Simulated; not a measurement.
## EuNiGe3: single point with PBE

EuNiGe3:

```
CELL_PARAMETERS angstrom
-2.16576 2.16576 4.90648
2.16576 -2.16576 4.90648
2.16576 2.16576 -4.90648
ATOMIC_POSITIONS crystal
Eu 0.00163 0.00163 0.00000
Ge 0.58318 0.58318 0.00000
Ge 0.74737 0.24737 0.50000
Ge 0.24737 0.74737 0.50000
Ni 0.34594 0.34594 0.00000
```

The cell is a database's computed one.

```json
{
  "Program": "unnamed code",
  "Task": "single point",
  "Functional": "PBE",
  "Potentials or basis": "built-in PAW",
  "Cutoff": "420 eV (not typed: the program's choice for these potentials)",
  "k mesh": "9 × 9 × 9",
  "Occupations": "fermi-dirac, width 0.05 eV",
  "Spin": "no spin polarisation"
}
```

```
Pressure               : -0.9 GPa
Largest force          : 0.212 eV/Å
Band gap on the k mesh : none (metal or under the smearing width)
```

Forces on the atoms (eV/Å):
```
Eu   0.000  0.000  0.197
Ge   0.000  0.000 -0.212
Ge   0.000  0.000  0.002
Ge   0.000  0.000  0.002
Ni   0.000  0.000  0.011
```

Stress tensor (GPa, compression positive):
```
-0.66  0.00  0.00
 0.00 -0.66  0.00
 0.00  0.00 -1.34
```

Levels at points of the mesh, in eV from the Fermi level:
```tsv
k point	band 37	band 38	band 39	band 40	band 41	band 42
(0.00, 0.00, 0.00)	-0.10	-0.10	-0.03	0.00	0.25	0.26
```

Wall time 41 s on 2 threads of Arm Neoverse V1, on a shared host, peak memory 0.55 GiB.

Caveat: without U or exact exchange the f levels are misplaced, which can close gaps and shift moments and volumes. Spin-orbit coupling is left out, which matters for the levels of Eu.
